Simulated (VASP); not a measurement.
# PbO: 2 changes to a working input (Born charge from the Berry-phase polarisation)

PbO, P4/nmm (no. 129), 4 atoms in the cell. PBE with D3(BJ), Born charge from Berry-phase polarisation; PAW potentials Pb_d, O (PBE set).

This input works:

INCAR.step1:
```
SYSTEM = PbO
PREC = Accurate
ENCUT = 520
EDIFF = 1E-8
ISMEAR = 0
SIGMA = 0.02
LREAL = .False.
LASPH = .True.
ALGO = Normal
NELM = 120
LWAVE = .False.
LCHARG = .False.
GGA = PE
IVDW = 12
LEPSILON = .True.
KPAR = 4
```

INCAR.step2, as INCAR.step1 but for:
```
- EDIFF = 1E-8
- LEPSILON = .True.
- KPAR = 4
+ EDIFF = 1E-7
+ LCALCPOL = .True.
+ DIPOL = 0.127 0.213 0.319
+ KPAR = 1
```

KPOINTS.step1:
```
k-points
0
Gamma
  8 8 8
```

KPOINTS.step2:
```
Automatic mesh
0
Gamma
  6 6 4
  0 0 0
```

POSCAR.step1:
```
PbO
1.0
    4.0356834603      0.0000000000      0.0000000000
    0.0000000000      4.0356834603      0.0000000000
    0.0000000000      0.0000000000      4.9660954185
Pb O
2 2
Direct
    0.5000000000      0.0000000000      0.7608209013
    0.0000000000      0.5000000000      0.2391790987
    0.5000000000      0.5000000000      0.0000000000
    0.0000000000      0.0000000000      0.0000000000
```

POSCAR.step2:
```
OPb
 1.0000000000000000
     4.0356834603070766    0.0000000000000000    0.0000000000000000
     0.0000000000000000    4.0356834603070766    0.0000000000000000
     0.0000000000000000   -0.0000000000000000    4.9660954185205419
 Pb  O
   2   2
Direct
  0.4950442099345229  0.0000000000000000  0.7608209013204243
  0.0000000000000000  0.5000000000000000  0.2391790986795756
  0.5000000000000000  0.5000000000000000  0.0000000000000000
  0.0000000000000000  0.0000000000000000  0.0000000000000000
```

POSCAR.step3:
```
OPb
 1.0000000000000000
     4.0356834603070766    0.0000000000000000    0.0000000000000000
     0.0000000000000000    4.0356834603070766    0.0000000000000000
     0.0000000000000000   -0.0000000000000000    4.9660954185205419
 Pb  O
   2   2
Direct
  0.5049557900654771  0.0000000000000000  0.7608209013204243
  0.0000000000000000  0.5000000000000000  0.2391790986795756
  0.5000000000000000  0.5000000000000000  0.0000000000000000
  0.0000000000000000  0.0000000000000000  0.0000000000000000
```

Commands (each step's output is kept before the next begins):
```
cat potpaw_PBE.64/Pb_d/POTCAR potpaw_PBE.64/O/POTCAR > POTCAR
cp INCAR.step1 INCAR
cp KPOINTS.step1 KPOINTS
cp POSCAR.step1 POSCAR
mpirun -np 4 vasp_std > vasp.out
rm WAVECAR CHG
cp INCAR.step2 INCAR
cp KPOINTS.step2 KPOINTS
cp POSCAR.step2 POSCAR
mpirun -np 4 vasp_std > vasp.out
rm WAVECAR CHG
cp POSCAR.step3 POSCAR
mpirun -np 4 vasp_std > vasp.out
```

Change A:

```
(steps 2 and 3)
- KPAR = 1
+ KPAR = 2
```

Change B:

```
(steps 2 and 3)
- ISMEAR = 0
- SIGMA = 0.02
+ ISMEAR = -1
+ SIGMA = 1.0
```

How does each of the changed runs end?

## Answer

- A: The run ends normally, and stays near the working input's results: Born charge by displacement within 0.02 e.
- B: The calculation of the macroscopic polarization by means of the Berry-phase expressions (LCALCPOL=.TRUE.) requires your system to be insulating. This does not seem to be the case. VASP will skip this part of your job. Wide smearing, so the filled bands are not separate.

Berry phases are defined for full bands that a gap parts from the empty ones.

Time and hardware: 4 timed runs behind this (inputs of 4 atoms; 1 unconverged or failed) lasted 13 min to 4.2 h of wall time each, on 4 MPI ranks of Intel Xeon Platinum 8259CL (Skylake/Cascade Lake). Of these: PBE+D3(BJ) relaxation, 4.2 h. The hosts were shared, so the times are rough.
